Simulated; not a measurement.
# TiAg: reference runs

Aim: a first look at TiAg with PBE, on the cell as given.

Everything below comes from runs of the program. Logs are shortened: lines on timing, memory, paths and dates and some standing lists are left out, and cuts for length are marked.

## 1. The cell of the first run

The cell holds a slab with vacuum, 6 atoms: a = 2.902 Å, b = 2.902 Å, c = 25.192 Å, α = 90.00°, β = 90.00°, γ = 90.00°.

## 2. Single point, PBE (the (0 0 1) slab of TiAg, cut from the database cell, not relaxed)

input.yaml

```yaml
crystal:
  lattice:
    - [2.902, 0.0, 0.0]
    - [0.0, 2.902, 0.0]
    - [0.0, 0.0, 25.1925]
  atoms:
    - { symbol: Ti, position: [0.5, 0.5, 0.2977076511] }
    - { symbol: Ag, position: [0.0, 0.0, 0.3786245907] }
    - { symbol: Ti, position: [0.5, 0.5, 0.4595415302] }
    - { symbol: Ag, position: [0.0, 0.0, 0.5404584698] }
    - { symbol: Ti, position: [0.5, 0.5, 0.6213754093] }
    - { symbol: Ag, position: [0.0, 0.0, 0.7022923489] }
hamiltonian:
  xc: pbe
  pseudopotentials: { kind: paw }
kpoints:
  mp_grid: { grid: [9, 9, 1] }
scf:
  occupations: { method: fermi_dirac, width: 0.05 }
output:
  forces: true
  eigenvalues: true
efield:
  axis: 3
  dipole_correction: true
  ramp_width: 0.04
```

Potentials or basis: built-in PAW.

Run with:

```bash
dft run input.yaml --threads 4 --pin off --max-ram 11264MiB --backend cpu --events-out ev --progress --plain --runs-dir out
```

Log:

```text
Warning: RAYON_NUM_THREADS=4 ignored (pool sized by the plan → 4); use --threads N
Engine: dft, aarch64-unknown-linux-gnu
Pseudopotentials: kind: paw
Pseudopotential: Ti, paw, valence charge 12, recommended cutoff 420 eV (normal), Ti.paw
Pseudopotential: Ag, paw, valence charge 19, recommended cutoff 420 eV (normal), Ag.paw
Functional definition: PBE
  parameter kappa = 0.804
  parameter beta = 0.06672455060314922
  exchange = pbe_x(kappa = kappa, mu = beta*pi^2/3)
  correlation = pbe_c(beta = beta)
Crystal: 6 atoms, lattice volume = 212.161 Å³
Basis set: ecut = 420 eV, 4129 PW (Γ), exchange–correlation on 40×40×360 points (8 copies of the dense FFT grid, shifted against one another)
Bands: 56, of which v1, the nominal top of the filled ones, is band 47 counted from 1 (46 counted from 0)
Symmetry: 8 space group operations
Space group: P4mm (ITA 99), of the structure as read, at distance tolerance 6.0e-5 Å
k-points: 15 of 81
Non-local potential: Ti, projectors of the file, l = 0: 3, l = 1: 2, l = 2: 3, l = 3: 1
Non-local potential: Ag, projectors of the file, l = 0: 3, l = 1: 2, l = 2: 2, l = 3: 1
PAW form: soft (Blöchl's): semilocal exchange-correlation on the pseudo side does not see the compensation charge
PAW one-centre angular grid: Ti, 590 points (default); XC on 64 Gauss nodes
PAW one-centre angular grid: Ag, 590 points (default); XC on 64 Gauss nodes
Initial density: superposition of atomic densities (neutral atoms: chi_scale 0, normalization atom), corrected by the library's trained network
Initial wavefunctions: pseudopotential atomic-orbital guess
Functional: x = pbe(κ = 0.804, μ = 0.2195149727645171), c = pbe(β = 0.06672455060314922)
SCF iter   1: F=—  HF=-30268.661002 eV  |F-HF|=—  |Δ(HF+E_count)|=         —  Δρ=1.29e-2  dr2=8.94e0  ethr=1.77e-3  p=-0.025 e·Å  D=-2.13e-2 V/Å  ΔV_dip=0.54 eV  dr2_dipole=6.55e0  V_vac-E_F(+/−)=4.27/3.73 eV  ⟨swp⟩=6.7  Hψ=3071  notcnv=0  defer=2
efield: sawtooth ramp at fractional position 0.9800 (placed from the atoms, in the widest stretch of the axis that holds none; the zero of the levels goes with the place), width 0.0400; the density the first Hamiltonian is built on has a dipole p = -0.025 e·Å; the dipole correction subtracts the counter field D = -2.13e-2 V/Å, which shifts the + side's vacuum level by +0.54 eV against the − side's; the planar-averaged density in the ramp window peaks in size at 2.9e-5 e/Å³
preconditioner: auto → LDOS  [metal: Δε(μ)=0.006 eV  Ē_g=5.003 eV  σ=0.050 eV  W_gap=0.03  n_scr=46 (ndim 8)  ℏωp=17.1 eV  f_vac=0.463  D(μ)=11.38/eV (n_scr^D=112)  β→1.0]
SCF iter   2: F=—  HF=-30268.592615 eV  |F-HF|=—  |Δ(HF+E_count)|=   6.84e-2  Δρ=3.47e-3  dr2=1.68e-1  ethr=1.77e-3  p=0.017 e·Å  D=1.41e-2 V/Å  ΔV_dip=-0.36 eV  dr2_dipole=4.62e-3  V_vac-E_F(+/−)=3.58/3.94 eV  ⟨swp⟩=1.9  Hψ=998  notcnv=0
SCF iter   3: F=—  HF=-30268.593338 eV  |F-HF|=—  |Δ(HF+E_count)|=   7.24e-4  Δρ=2.67e-3  dr2=2.15e-2  ethr=1.81e-4  p=0.006 e·Å  D=5.00e-3 V/Å  ΔV_dip=-0.13 eV  dr2_dipole=1.27e-3  V_vac-E_F(+/−)=3.84/3.96 eV  ⟨swp⟩=2.6  Hψ=1288  notcnv=0  defer=8
SCF iter   4: F=—  HF=-30268.590537 eV  |F-HF|=—  |Δ(HF+E_count)|=   2.80e-3  Δρ=1.11e-3  dr2=5.41e-3  ethr=2.32e-5  p=0.009 e·Å  D=7.89e-3 V/Å  ΔV_dip=-0.20 eV  dr2_dipole=2.94e-4  V_vac-E_F(+/−)=3.80/4.00 eV  ⟨swp⟩=2.1  Hψ=1556  notcnv=0  defer=7
SCF iter   5: F=—  HF=-30268.590116 eV  |F-HF|=—  |Δ(HF+E_count)|=   4.21e-4  Δρ=5.42e-4  dr2=2.39e-3  ethr=5.81e-6  p=0.010 e·Å  D=8.26e-3 V/Å  ΔV_dip=-0.21 eV  dr2_dipole=1.55e-4  V_vac-E_F(+/−)=3.81/4.02 eV  ⟨swp⟩=2.0  Hψ=1123  notcnv=0  defer=6
SCF iter   6: F=—  HF=-30268.590068 eV  |F-HF|=—  |Δ(HF+E_count)|=   4.81e-5  Δρ=2.00e-4  dr2=1.94e-4  ethr=2.58e-6  p=0.010 e·Å  D=8.27e-3 V/Å  ΔV_dip=-0.21 eV  dr2_dipole=5.80e-7  V_vac-E_F(+/−)=3.82/4.03 eV  ⟨swp⟩=1.7  Hψ=878  notcnv=0  defer=6
SCF iter   7: F=—  HF=-30268.590071 eV  |F-HF|=—  |Δ(HF+E_count)|=   3.40e-6  Δρ=4.57e-5  dr2=1.11e-5  ethr=2.09e-7  p=0.010 e·Å  D=8.47e-3 V/Å  ΔV_dip=-0.21 eV  dr2_dipole=3.29e-7  V_vac-E_F(+/−)=3.83/4.04 eV  ⟨swp⟩=2.0  Hψ=1171  notcnv=0  defer=6
SCF iter   8: F=—  HF=-30268.589937 eV  |F-HF|=—  |Δ(HF+E_count)|=   1.34e-4  Δρ=2.07e-5  dr2=2.20e-6  ethr=1.20e-8  p=0.010 e·Å  D=8.64e-3 V/Å  ΔV_dip=-0.22 eV  dr2_dipole=1.22e-6  V_vac-E_F(+/−)=3.83/4.05 eV  ⟨swp⟩=2.1  Hψ=1179  notcnv=0  defer=6
SCF iter   9: F=—  HF=-30268.589937 eV  |F-HF|=—  |Δ(HF+E_count)|=   1.78e-7  Δρ=6.38e-6  dr2=1.46e-7  ethr=2.37e-9  p=0.010 e·Å  D=8.73e-3 V/Å  ΔV_dip=-0.22 eV  dr2_dipole=2.60e-9  V_vac-E_F(+/−)=3.83/4.05 eV  ⟨swp⟩=2.7  Hψ=1401  notcnv=0  defer=6
SCF iter  10: F=—  HF=-30268.589937 eV  |F-HF|=—  |Δ(HF+E_count)|=   4.26e-8  Δρ=4.28e-6  dr2=1.43e-7  ethr=1.08e-10  p=0.010 e·Å  D=8.76e-3 V/Å  ΔV_dip=-0.22 eV  dr2_dipole=3.71e-8  V_vac-E_F(+/−)=3.83/4.05 eV  ⟨swp⟩=8.0  Hψ=3305  notcnv=0
SCF iter  11: F=-30268.589937 eV  HF=-30268.589937 eV  |F-HF|=1.85e-8  |Δ(HF+E_count)|=   4.78e-9  Δρ=1.86e-6  dr2=2.58e-8  ethr=1.08e-10  p=0.010 e·Å  D=8.77e-3 V/Å  ΔV_dip=-0.22 eV  dr2_dipole=3.14e-9  V_vac-E_F(+/−)=3.83/4.05 eV  ⟨swp⟩=2.4  Hψ=2585  notcnv=0
SCF 1 converged in 11 iterations: F = -30268.589937 eV  dr2 = 2.58e-8
SCF converged after 11 iterations
Free energy (F): -30268.589937 eV
Harris-Foulkes:  -30268.589937 eV  (|F-HF|=1.85e-8)
Internal energy: -30268.496822 eV  (E = F + TS)
E sigma→0 (E₀):  -30268.543380 eV
Entropy (-TS):   -0.093115 eV (-15.519 meV/atom)
Fermi energy:    5.637378 eV
Dipole field:    D = 0.008693 V/Å  (p = 0.010193 e·Å, saw-weighted, corrected)
Work function:   Φ+ = 3.8319 eV   Φ− = 4.0509 eV
Levels:          The Fermi level and band energies are counted from a zero that moves with the ramp; work functions are not
--- Per-component energies (eV) ---
  E_band       = -2150.575881
  E_kinetic    = 2392.941123
  E_local      = -115132.909105  (includes V_loc(G=0)·N_el)
  E_nonlocal   = 261.335073
  E_hartree    = 56568.768886
  E_xc         = -845.870020
  E_vxc        = -1068.958814  (∫ρ·V_xc dr)
  E_paw        = -14844.279261  (= ΣΔE_a)
  E_vpaw       = -1740.319402  (= ΣTr[D̂ρ^β])
  E_aug_tail   = 0.001318  (compensation charges beyond the density's cutoff)
  E_efield     = 0.000044  (sawtooth field / dipole correction)
  E_vefield    = -0.185985  (∫n·V_field dr)
  E_ewald      = 41331.515121
  E_smearing   = -0.093115  (= −TS)
  E_closure    = -0.000000  (closes the sum)
  Σ components = -30268.589937   (vs F -30268.589937, Δ=0.00e0)
--- Forces (eV/Å), atoms counted from 1 ---
  atom   1  Ti     0.00000000     0.00000000    -0.01069848
  atom   2  Ag     0.00000000     0.00000000    -0.05835781
  atom   3  Ti     0.00000000     0.00000000    -0.01378736
  atom   4  Ag    -0.00000000     0.00000000     0.06269905
  atom   5  Ti     0.00000000     0.00000000     0.01046522
  atom   6  Ag     0.00000000     0.00000000     0.00971823
  max |Σ_I F_I| component: 3.89e-5 eV/Å
--- Band table (eV; the first three rows and the last of 15) ---
  k-point 0: bands = ["-86.8714", "-86.8307", "-86.6342", "-51.4837", "-51.4433", "-51.4018", "-50.3339", "-50.2903", "-50.2662", "-50.2662", "-50.2286", "-50.2286", "-50.1095", "-50.0611", "-50.0611", "-27.9220", "-27.8348", "-27.7755", "-27.4587", "-27.4587", "-27.4417", "-27.4417", "-27.4024", "-27.4024", "-1.4289", "-0.9084", "-0.4393", "-0.3912", "-0.3303", "-0.1934", "-0.1931", "0.1257", "0.9739", "1.2040", "1.2040", "1.2609", "1.2609", "1.4722", "1.4722", "1.7805", "1.8145", "1.9580", "2.3610", "3.8545", "4.8383", "4.9165", "5.0498", "5.0617", "5.6946", "6.4495", "6.7166", "7.2524", "7.2973", "7.2973", "7.4862", "7.4862"]
  k-point 1: bands = ["-86.8708", "-86.8300", "-86.6336", "-51.4788", "-51.4383", "-51.3969", "-50.3335", "-50.2898", "-50.2754", "-50.2654", "-50.2379", "-50.2278", "-50.1088", "-50.0706", "-50.0604", "-27.9174", "-27.8299", "-27.7707", "-27.5011", "-27.4848", "-27.4551", "-27.4453", "-27.4380", "-27.3987", "-1.1784", "-0.6965", "-0.3097", "-0.2789", "-0.1941", "-0.0922", "-0.0349", "0.2122", "0.7894", "1.0881", "1.2228", "1.2688", "1.2995", "1.3786", "1.4811", "1.6826", "1.7163", "1.8665", "2.5908", "3.9901", "5.0007", "5.0536", "5.0746", "5.2196", "5.7621", "6.5128", "6.5605", "6.5791", "7.3308", "7.3645", "7.5106", "7.7261"]
  k-point 2: bands = ["-86.8692", "-86.8285", "-86.6320", "-51.4665", "-51.4256", "-51.3842", "-50.3322", "-50.2990", "-50.2886", "-50.2636", "-50.2614", "-50.2260", "-50.1071", "-50.0944", "-50.0585", "-27.9057", "-27.8176", "-27.7586", "-27.6076", "-27.5929", "-27.5529", "-27.4460", "-27.4287", "-27.3894", "-0.6005", "-0.3879", "-0.1599", "-0.0012", "0.1836", "0.3166", "0.4214", "0.4753", "0.6172", "0.8700", "1.1023", "1.2617", "1.2924", "1.4412", "1.4673", "1.5221", "1.6477", "1.6711", "3.2506", "4.3188", "5.0861", "5.3709", "5.3914", "5.5227", "5.7993", "6.0586", "6.3462", "6.8023", "7.5147", "7.5560", "7.5634", "7.6753"]
  k-point 14: bands = ["-86.8612", "-86.8204", "-86.6239", "-51.4039", "-51.3613", "-51.3199", "-50.3370", "-50.3370", "-50.3232", "-50.2995", "-50.2995", "-50.2796", "-50.1325", "-50.1325", "-50.0973", "-27.8481", "-27.7603", "-27.7593", "-27.7570", "-27.7472", "-27.7462", "-27.7065", "-27.7055", "-27.6983", "-0.5316", "-0.3866", "-0.1286", "0.0669", "0.0681", "0.1778", "0.1941", "0.4811", "0.4971", "0.5834", "0.9803", "1.4319", "2.2826", "2.3196", "2.4333", "3.9876", "4.3519", "4.6614", "4.7145", "4.9978", "5.3629", "5.6124", "6.3223", "6.5331", "7.1658", "7.3085", "7.4076", "7.9046", "7.9594", "8.6380", "8.8260", "9.0603"]
```

Run time: 5 s. Hardware: 4 threads of Arm Neoverse V1, shared host; peak memory 0.61 GiB.

Results:

| Property | Result |
| --- | --- |
| Free energy | -30268.5899 eV |
| Largest force | 0.063 eV/Å |
| Band gap on the k mesh | none (metal or under the smearing width) |
| Work function of the upper face | 3.83 eV |
| Work function of the lower face | 4.05 eV |
| Dipole across the slab | 0.010 e·Å |

Forces on the atoms (eV/Å):
```
Ti   0.000  0.000 -0.011
Ag   0.000  0.000 -0.058
Ti   0.000  0.000 -0.014
Ag   0.000  0.000  0.063
Ti   0.000  0.000  0.010
Ag   0.000  0.000  0.010
```
